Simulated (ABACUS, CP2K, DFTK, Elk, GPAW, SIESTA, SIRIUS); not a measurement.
## Cost and result for the equilibrium volume of NaF

It takes space group Fm-3m (No. 225, cubic). The conventional cell has a = 4.640 Å, b = 4.640 Å, c = 4.640 Å, α = 90.00°, β = 90.00°, γ = 90.00°. Na (site symmetry m-3m) is surrounded by 6 F at 2.32 Å. F (site symmetry m-3m) is surrounded by 6 Na at 2.32 Å.

| rung | level | program and potentials | cutoff (eV) | k mesh | smearing | core time | chip | equilibrium volume (Å³/atom) | notes |
| --- | --- | --- | --- | --- | --- | --- | --- | --- | --- |
| GGA + dispersion | PBE+D3(zero damping) | GPAW, GPAW PAW data sets (gpaw-data 1.2.1) | 800 | 8 × 8 × 8 | fermi-dirac 0.05 | 96 s | Arm Neoverse V1 | 12.49 | - |
| GGA + dispersion | PBE+D3(BJ) | GPAW, GPAW PAW data sets (gpaw-data 1.2.1) | 800 | 8 × 8 × 8 | fermi-dirac 0.05 | 98 s | Arm Neoverse V1 | 12.41 | - |
| non-local van der Waals functional | vdW-DF2 | GPAW, GPAW PAW data sets (gpaw-data 1.2.1) | 800 | 8 × 8 × 8 | fermi-dirac 0.05 | 99 s | Arm Neoverse V1 | 12.97 | potentials made for PBE |
| GGA | PBEsol | SIRIUS, PseudoDojo 0.4.1 PBEsol standard (scalar relativistic) | 1202 | 10 × 10 × 10 | fermi-dirac 0.05 | - | Intel Xeon 6975P-C Granite Rapids | 12.39 | - |
| GGA | PBE | ABACUS, PseudoDojo NC SR 0.4.1 PBE standard, plane waves | 1211 | 10 × 10 × 10 | fermi-dirac 0.05 | - | Intel Xeon 6975P-C Granite Rapids | 12.98 | - |
| GGA | PBEsol | SIESTA, files PseudoDojo sr-pbesol-0.4.1-standard, DZP (energy shift 0.003 Ry; two zetas on semicore shells) | - | 10 × 10 × 10 | fermi-dirac 0.05 | - | Arm Neoverse V2 | 12.30 | atomic basis |
| GGA | AM05 | DFTK, PseudoDojo 0.4 stringent (PBEsol) | 1197 | 6 × 6 × 6 | fermi-dirac 0.05 | - | Intel Xeon Platinum 8488C Sapphire Rapids | 12.78 | coarse mesh; potentials made for PBEsol |
| GGA | PBE | CP2K, POTENTIAL_UZH Na GTH-PBE-q9, F GTH-PBE-q7; TZVP-MOLOPT-PBE-GTH basis | - | 10 × 10 × 10 | fermi-dirac 0.05 | - | Arm Neoverse V2 | 13.17 | atomic basis |
| GGA | PBE | SIRIUS, all-electron FP-LAPW, apw+lo standard | - | 10 × 10 × 10 | fermi-dirac 0.05 | - | Arm Neoverse V1 | 12.97 | - |
| GGA | PBEsol | SIRIUS, all-electron FP-LAPW, apw+lo standard | - | 10 × 10 × 10 | fermi-dirac 0.05 | - | Intel Xeon Platinum 8259CL Skylake/Cascade Lake | 12.39 | - |
| GGA | PBEsol | CP2K, POTENTIAL_UZH Na GTH-PBE-q9, F GTH-PBE-q7; TZVP-MOLOPT-PBE-GTH basis | - | 10 × 10 × 10 | fermi-dirac 0.1 | - | Arm Neoverse N1 | 12.61 | atomic basis; potentials made for PBE |
| GGA | PBEsol | Elk, all-electron APW+lo, large basis | - | 10 × 10 × 10 | fermi-dirac 0.05 | - | AMD EPYC 7R43 Zen 3 | 12.41 | - |
| GGA | PBE | Elk, all-electron APW+lo, large basis | - | 10 × 10 × 10 | fermi-dirac 0.05 | - | Arm Neoverse V1 | 13.00 | - |

Times are single runs on shared hosts, so they are rough; meshes, cutoffs and the tasks' sizes weigh on the time. Task: equation of state. All rows: no spin polarisation. Smearing widths are in eV. Meshes differ between rows, which moves values too. Meshes are those of the run's cell of 2 atoms unless a note names another. Runs on faulty files, with rough fits or with known faults for this quantity aren't shown. No row holds spin-orbit coupling.

By rung: GGA + dispersion 12.41 to 12.49; GGA 12.39 to 13.00; non-local van der Waals functional 12.97; GGA in atomic bases 12.30 to 13.17; GGA on coarse meshes 12.78 (Å³/atom).
